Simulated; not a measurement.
# CrCuO2: which magnetic order is lowest?

```
CELL_PARAMETERS angstrom
2.97400 0.00000 0.00000
-1.48700 2.57556 0.00000
0.00000 0.00000 11.40000
ATOMIC_POSITIONS crystal
Cr 0.00000 0.00000 0.00000
Cr 0.00000 0.00000 0.50000
Cu 0.33333 0.66667 0.25000
Cu 0.66667 0.33333 0.75000
O 0.33333 0.66667 0.08810
O 0.66667 0.33333 0.58810
O 0.33333 0.66667 0.41190
O 0.66667 0.33333 0.91190
```

Method: PBE with U_eff = 3.5 eV on Cr d (all-electron-ortho-atomic projectors), PAW datasets, plane waves to 420 eV, 11×11×3 Γ-centred mesh, fermi-dirac occupations of width 0.050 eV. The atoms are fixed and numbered as listed; spin is collinear, without spin-orbit coupling.

Different starts of the self-consistent cycle ended in different solutions. Their moments in μB:

```
state   Cr1    Cr2  other atoms together  size of the net moment a cell
    A  2.48   2.48                 -0.14                           6.00
    B  2.48  -2.48                  0.00                           0.00
    C  0.00   0.00                  0.00                           0.00
```

Site moments are taken in small spheres that don't touch (radius about 0.4 of the atom's shortest bond), so those of the magnetic atoms read low, and they needn't add up to the net moment. State C was run without spin polarisation.

Problem. What is the order in energy at zero smearing?

Solution. State B (antiparallel, compensated) comes first by a margin too small to trust; A (parallel moments) is level with it, C (without moments) lies 762 meV above it, all counted an atom of the cell. The two lowest differ by only 0.5 meV for each atom with a column above, which mesh or functional could overturn.

Problem. What does magnetism gain here?

Solution. 762 meV an atom of the cell, or 3049 meV for each Cr atom, against state C, which has none. A run without spin would miss this and give wrong energies and forces. That state isn't the paramagnet, which keeps its moments, so this is no ordering energy, and a U raises it further by its penalty on part-filled orbitals.

The cell is that of a Crystallography Open Database entry, unchanged.

Caveats: only orders that fit this cell and collinear spins were tried, so the true order may need a larger cell or canted moments; atoms and cell are not relaxed, and each state would relax in its own way; the U is a value in common use, not computed for this crystal; the k mesh is coarse, so differences of a few meV are uncertain where a state is a metal; at this level the entry's cell stands at +7 GPa (positive in compression); one start a pattern, so a lower state of the same pattern may exist; the nearest magnetic pairs stand parallel in every state found, so their coupling isn't measured; the nearest magnetic atoms form triangles, which frustrates antiparallel coupling, so the true order may be non-collinear or need another cell.
